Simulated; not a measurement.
# TlBr: one cell under several functionals, part 2 of 2

How much do pressure and electronic structure of TlBr hang on the functional? The cell is held and solved under LDA, PBEsol, PBE. Some runs scale the volume too.

Several functionals; a Materials Project cell. The steps go on from the part before.

### Step 10. PBE, LAPW, volume × 0.96

The input, input.yaml:

```yaml
crystal:
  lattice:
    - [0.0, 3.2968735, 3.2968735]
    - [3.2968735, 0.0, 3.2968735]
    - [3.2968735, 3.2968735, 0.0]
  atoms:
    - { symbol: Tl, position: [0.0, 0.0, 0.0] }
    - { symbol: Br, position: [0.5, 0.5, 0.5] }
kpoints:
  mp_grid: { grid: [6, 6, 6] }
scf:
  occupations: { method: fermi_dirac, width: 0.02 }
hamiltonian:
  xc: pbe
  pseudopotentials: { kind: all_electron, lapw: { basis_error: 0.001 } }
output:
  forces: true
  stress: true
  eigenvalues: true
```

The log of the run:

```text
LAPW: plane waves up to 6.321 Å⁻¹, error target 1.0e-3 eV per atom; small_component_spin mean_spin; Br in spheres of 1.528 Å, 25 of its electrons in bands, Dirac shells []; Tl in spheres of 1.769 Å, 35 of its electrons in bands, Dirac shells []
Engine: dft
Pseudopotentials: kind: all_electron
Pseudopotential: Tl, LAPW, valence charge 35, Koelling and Harmon's equation, gaussian nucleus
Pseudopotential: Br, LAPW, valence charge 25, Koelling and Harmon's equation, gaussian nucleus
Functional definition: PBE
  parameter kappa = 0.804
  parameter beta = 0.06672455060314922
  exchange = pbe_x(kappa = kappa, mu = beta*pi^2/3)
  correlation = pbe_c(beta = beta)
Crystal: 2 atoms, lattice volume = 71.670 Å³
Basis set: ecut = 152.22881184064636 eV, 331 PW (Γ), exchange–correlation at level 2
Bands: 36, of which v1, the nominal top of the filled ones, is band 30 counted from 1 (29 counted from 0)
Symmetry: 48 space group operations
Space group: Fm-3m (ITA 225), of the structure as read, at distance tolerance 4.2e-5 Å
k-points: 16 of 216
Non-local potential: Tl, projectors of the file, none
Non-local potential: Br, projectors of the file, none
Initial density: superposition of atomic densities (chi_scale 0.1, normalization cell, long waves kept (reshape's long-wave potential 0.00 eV rms))
Initial wavefunctions: plane waves of lowest kinetic energy (no species holds an atomic orbital)
Functional: x = pbe(κ = 0.804, μ = 0.2195149727645171), c = pbe(β = 0.06672455060314922)
iter 1 solved again at ethr=7.74e-4 eV; its pass at ethr=1.00e-1 eV (dr2=4.64e-1 eV) is discarded
SCF iter   1: F=—  HF=-621703.318205 eV  |F-HF|=—  |Δ(HF+E_count)|=         —  Δρ=1.54e-2  dr2=4.64e-1  ethr=7.74e-4  ⟨swp⟩=2.1  Hψ=3483  notcnv=0
preconditioner: auto → none  [insulator: Δε(μ)=2.340 eV  Ē_g=14.395 eV  σ=0.020 eV  W_gap=1.00  n_scr=14 (ndim 8)  ℏωp=19.6 eV  f_vac=0.266  D(μ)=0.00/eV (n_scr^D=0)  ε∞_Penn≈2.9]
iter 2 solved again at ethr=6.07e-6 eV; its pass at ethr=7.73e-4 eV (dr2=3.64e-3 eV) is discarded
SCF iter   2: F=—  HF=-621703.118898 eV  |F-HF|=—  |Δ(HF+E_count)|=   1.99e-1  Δρ=2.36e-3  dr2=3.64e-3  ethr=6.07e-6  ⟨swp⟩=2.1  Hψ=3041  notcnv=0  defer=1
SCF iter   3: F=—  HF=-621703.109633 eV  |F-HF|=—  |Δ(HF+E_count)|=   9.27e-3  Δρ=2.03e-3  dr2=7.22e-3  ethr=6.07e-6  ⟨swp⟩=3.0  Hψ=1867  notcnv=0
SCF iter   4: F=—  HF=-621703.112189 eV  |F-HF|=—  |Δ(HF+E_count)|=   2.56e-3  Δρ=6.95e-4  dr2=8.08e-4  ethr=6.07e-6  ⟨swp⟩=2.7  Hψ=1827  notcnv=0
SCF iter   5: F=—  HF=-621703.112546 eV  |F-HF|=—  |Δ(HF+E_count)|=   3.56e-4  Δρ=1.21e-4  dr2=1.88e-5  ethr=1.35e-6  ⟨swp⟩=3.0  Hψ=1808  notcnv=0
SCF iter   6: F=—  HF=-621703.112576 eV  |F-HF|=—  |Δ(HF+E_count)|=   3.05e-5  Δρ=3.45e-5  dr2=1.40e-6  ethr=3.13e-8  ⟨swp⟩=3.0  Hψ=1762  notcnv=0
SCF iter   7: F=-621703.112581 eV  HF=-621703.112581 eV  |F-HF|=7.08e-8  |Δ(HF+E_count)|=   4.50e-6  Δρ=4.83e-6  dr2=3.44e-8  ethr=2.33e-9  ⟨swp⟩=3.0  Hψ=1796  notcnv=0
SCF 1 converged in 7 iterations: F = -621703.112581 eV  dr2 = 3.44e-8
SCF converged after 7 iterations
Free energy (F): -621703.112581 eV
Harris-Foulkes:  -621703.112581 eV  (|F-HF|=7.08e-8)
Internal energy: -621703.112581 eV  (E = F + TS)
E sigma→0 (E₀):  -621703.112581 eV
Fermi energy:    8.161442 eV
--- Per-component energies (eV) ---
  E_band       = -3974.559301
  E_kinetic    = 705256.191607
  E_xc         = -12868.146604
  E_electrostatic = -1314091.157584  (all electrons and nuclei)
  E_smearing   = -0.000000  (= −TS)
  E_closure    = 0.000000  (closes the sum)
  E_atoms      = -621697.529778  (free atoms, spherical and without spin; not in F)
  Σ components = -621703.112581   (vs F -621703.112581, Δ=0.00e0)
  Basis errors (estimates in eV, not in F): energy 3.6e-4 per atom: plane waves 3.3e-4 (1.8e-4 summed), levels above the bands 5.0e-172, relativity 6.3e-8, radial functions 2.6e-5, core shells 1.8e-9; eigenvalues (radial functions only) 9.9e-5; not estimated: angular momenta, meshes, grids; target (lapw.basis_error) 1.0e-3; muffin-tin radii Br 1.528 Å, Tl 1.769 Å
--- Forces (eV/Å), atoms counted from 1 ---
  atom   1  Tl    -0.00000000    -0.00000000    -0.00000000
  atom   2  Br     0.00000000    -0.00000000     0.00000000
  max |Σ_I F_I| component: 1.41e-30 eV/Å
--- Stress (GPa, compression-positive) ---
        1.604406       0.000000      -0.000000
        0.000000       1.604406       0.000000
       -0.000000       0.000000       1.604406
  P = ⅓ Tr σ = 1.6044 GPa (16.044 kbar)
--- Band table (eV; the first three rows and the last of 16) ---
  k-point 0: bands = ["-223.9793", "-159.3950", "-159.3950", "-159.3950", "-118.1648", "-101.4747", "-101.4728", "-101.4728", "-101.4728", "-101.4712", "-101.4712", "-101.4712", "-63.4077", "-63.4077", "-63.4077", "-52.6905", "-52.6905", "-52.6901", "-52.6901", "-52.6901", "-6.8891", "-2.9453", "-2.9453", "-2.9453", "-2.9373", "-2.9373", "2.8837", "5.3317", "5.3317", "5.3317", "13.3824", "13.3824", "13.3824", "15.2006", "15.2006", "15.2006"]
  k-point 1: bands = ["-223.9793", "-159.3950", "-159.3950", "-159.3950", "-118.1648", "-101.4747", "-101.4728", "-101.4728", "-101.4728", "-101.4712", "-101.4712", "-101.4712", "-63.4077", "-63.4077", "-63.4077", "-52.6905", "-52.6905", "-52.6900", "-52.6900", "-52.6900", "-6.8466", "-2.9486", "-2.9486", "-2.9453", "-2.9350", "-2.9350", "2.5265", "5.3724", "5.3724", "5.7974", "11.7735", "12.5977", "12.5977", "15.0029", "15.6916", "15.6916"]
  k-point 2: bands = ["-223.9793", "-159.3950", "-159.3950", "-159.3950", "-118.1648", "-101.4747", "-101.4728", "-101.4728", "-101.4728", "-101.4712", "-101.4712", "-101.4712", "-63.4077", "-63.4077", "-63.4077", "-52.6905", "-52.6905", "-52.6900", "-52.6900", "-52.6900", "-6.7587", "-2.9671", "-2.9671", "-2.9463", "-2.9184", "-2.9184", "1.9987", "5.4613", "5.4613", "6.6392", "9.9927", "11.5968", "11.5968", "15.3427", "16.8597", "16.8597"]
  k-point 15: bands = ["-223.9793", "-159.3950", "-159.3950", "-159.3950", "-118.1648", "-101.4747", "-101.4728", "-101.4728", "-101.4728", "-101.4712", "-101.4712", "-101.4712", "-63.4077", "-63.4077", "-63.4077", "-52.6905", "-52.6905", "-52.6900", "-52.6900", "-52.6900", "-6.7227", "-2.9500", "-2.9380", "-2.9167", "-2.8986", "-2.8395", "2.7147", "4.1038", "4.5401", "5.8462", "11.4873", "12.2304", "12.2572", "14.8493", "17.4997", "18.6558"]
```

Run time: 5.3 s. Hardware: 1 thread, shared host.

In short: pressure 1.60 GPa; gap on the k mesh 2.03 eV.

### Step 11. PBE, PAW, volume × 0.96

Changes to input.yaml since step 10:

```diff
@@ -14,3 +14,3 @@
   xc: pbe
-  pseudopotentials: { kind: all_electron, lapw: { basis_error: 0.001 } }
+  pseudopotentials: { kind: paw }
 output:
@@ -19 +19,2 @@
   eigenvalues: true
+  efg: { contact_densities: true }
```

The log of the run, cut to the lines that bear on the results:

```text
Tl: output.efg is read without spin–orbit coupling, which moves field gradients at and beside such atoms by some per cent and up to a factor of two; PAW files take it under magnetization.noncollinear and magnetization.spin_orbit
[...]
[... 4 set-up lines as earlier in the session ...]
[...]
Crystal: 2 atoms, lattice volume = 71.670 Å³
Basis set: ecut = 420 eV, 1411 PW (Γ), exchange–correlation on 64×64×64 points (8 copies of the dense FFT grid, shifted against one another)
Bands: 14, of which v1, the nominal top of the filled ones, is band 10 counted from 1 (9 counted from 0)
[... 2 set-up lines as earlier in the session ...]
k-points: 16 of 216
[...]
--- Forces (eV/Å), atoms counted from 1 ---
  atom   1  Tl    -0.00000000    -0.00000000    -0.00000000
  atom   2  Br     0.00000000    -0.00000000    -0.00000000
[...]
--- Stress (GPa, compression-positive) ---
        1.601553      -0.000000       0.000000
        0.000000       1.601553       0.000000
       -0.000000      -0.000000       1.601553
  P = ⅓ Tr σ = 1.6016 GPa (16.016 kbar)
--- PAW observables at the nuclei: V_zz in 10²¹ V/m², potentials from the cell's mean, atoms counted from 1 ---
  atom   1  Tl V_zz =    -0.000000   η = 0.0000   by run symmetry: forbidden
            electrostatic potential = -17128.760745 V   contact ρ = 15284061.933678 e/Å³
  atom   2  Br V_zz =    +0.000000   η = 0.0000   by run symmetry: forbidden
            electrostatic potential = -4907.920876 V   contact ρ = 293243.907417 e/Å³
--- Band table (eV; the first three rows and the last of 16) ---
  k-point 0: bands = ["-9.8520", "-5.9065", "-5.9065", "-5.9065", "-5.8986", "-5.8986", "-0.0819", "2.3664", "2.3664", "2.3664", "10.4161", "10.4161", "10.4161", "12.2348"]
[...]
```

It took 3.2 s on 1 thread, shared host.

Read from it: pressure 1.60 GPa; gap on the k mesh 2.02 eV.

### Step 12. Comparison

```
                     run  pressure (GPa)  gap on the k mesh (eV)  SCF cycles, all passes
               LDA, LAPW           -2.34                    1.95                       7
                LDA, PAW           -2.35                    1.95                       6
LDA, LAPW, volume × 0.96           -1.71                    1.81                       7
 LDA, PAW, volume × 0.96           -1.72                    1.81                       6
            PBEsol, LAPW           -1.02                    2.05                       7
             PBEsol, PAW           -1.02                    2.05                       6
               PBE, LAPW            0.72                    2.17                       7
                PBE, PAW            0.72                    2.17                       7
PBE, LAPW, volume × 0.96            1.60                    2.03                       7
 PBE, PAW, volume × 0.96            1.60                    2.02                       7
```

Highest filled and lowest empty level at the labelled points (eV from each run's valence-band top):

```
point  LDA top  LDA bottom  PBEsol top  PBEsol bottom  PBE top  PBE bottom
    Γ    -1.57        6.04       -1.61           6.13    -1.61        6.18
    X    -2.12        5.05       -2.15           5.13    -2.13        5.21
    U    -1.35        3.97       -1.35           4.05    -1.33        4.14
    K    -1.35        3.97       -1.35           4.05    -1.33        4.14
    Γ    -1.57        6.04       -1.61           6.13    -1.61        6.18
    L     0.00        1.95        0.00           2.05     0.00        2.17
    W    -0.81        3.72       -0.84           3.81    -0.84        3.89
    X    -2.12        5.05       -2.15           5.13    -2.13        5.21
```

### Step 13. Outcome

What follows sums up all 2 parts.

| quantity | value |
| --- | --- |
| pressure, LDA (LAPW) | -2.34 GPa |
| pressure, PBEsol (LAPW) | -1.02 GPa |
| pressure, PBE (LAPW) | 0.72 GPa |
| pressure, LDA, LAPW, volume × 0.96 | -1.71 GPa |
| pressure, PBE, LAPW, volume × 0.96 | 1.60 GPa |
| gap, LDA | 1.95 eV |
| gap, PBEsol | 2.05 eV |
| gap, PBE | 2.17 eV |

At the same cell the pressure rises in the order LDA (-2.3 GPa) < PBEsol (-1.0 GPa) < PBE (0.7 GPa) (LAPW): the lower it is, the smaller the cell that the functional wants. Gaps: LDA 1.95, PBEsol 2.05, PBE 2.17 eV. These are Kohn-Sham gaps without spin-orbit coupling, though the cell holds Tl, where it can shift gaps by tenths of an eV. Over the pairs set side by side here (LDA, LDA, PBEsol, PBE, PBE), PAW stays within 0.01 GPa of LAPW. Spin-orbit coupling is left out, though the cell holds Tl; in elements this heavy it can shift bands and gaps by tenths of an eV.
